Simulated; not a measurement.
# 85Rb fingerprints of the forms of RbHSeO4

The numbers come from a DFT calculation (r2SCAN, plane waves and PAW, scalar-relativistic, 500 eV cutoff). Q(85Rb) = 276.0 mb, I = 5/2. The cells come from the Materials Project (computed, not necessarily observed phases), with the atoms as given. Forces reach 0.4 eV/Å in them. Spin–orbit coupling is left out.

Problem. Rank the structures by their largest 85Rb |C_Q|, smallest first.
A.
RbHSeO4
```
Rb H Se O
1.0
     4.59291    0.00000    0.00000
     0.07113    7.49954    0.00000
     2.17893    3.72281    9.59714
Rb H Se O
3 3 3 12
Direct
  0.00207 0.50883 0.00045
  0.57434 0.08064 0.66997
  0.42557 0.74912 0.32951
  0.54398 0.12595 0.00761
  0.14204 0.44749 0.68520
  0.85764 0.13130 0.31598
  0.01040 0.99952 0.99709
  0.69922 0.59211 0.66483
  0.29836 0.25628 0.33503
  0.29347 0.16380 0.93677
  0.71210 0.10950 0.06235
  0.93487 0.94048 0.87186
  0.05286 0.81463 0.13064
  0.46713 0.48423 0.60945
  0.53271 0.09215 0.39079
  0.90627 0.76420 0.53582
  0.08983 0.30185 0.46377
  0.92434 0.41411 0.73958
  0.07547 0.15260 0.26117
  0.52990 0.65522 0.79297
  0.46534 0.44557 0.20635
```
B.
RbHSeO4
Space group P2_12_12_1 (No. 19); a = 4.5688, b = 7.4775, c = 12.8528 Å.

```csv
site,Wyckoff,site symmetry,x,y,z
Rb,4a,1,0.8201,0.4497,0.8783
H,4a,1,0.2777,0.8251,0.8864
Se,4a,1,0.7312,0.9601,0.8743
O13,4a,1,0.5797,0.0740,0.7807
O17,4a,1,0.8437,0.0827,0.9715
O21,4a,1,0.9881,0.8242,0.8298
O25,4a,1,0.4696,0.8180,0.9282
```

Solution. B (16.2 MHz), A (21.5 MHz).

Timing: of two timed runs behind this (inputs of 21 to 28 atoms), the shorter took 2.1 min of wall time and the longer 2.7 min, on one thread of Arm Neoverse V2 or Intel Xeon Platinum 8488C (Sapphire Rapids). Launch command: `dft run input.yaml --threads 1 --pin off --max-ram 2560MiB --backend cpu --events-out ev --progress --plain --runs-dir out`. The hosts were shared, so the times are rough. The program was a development build.
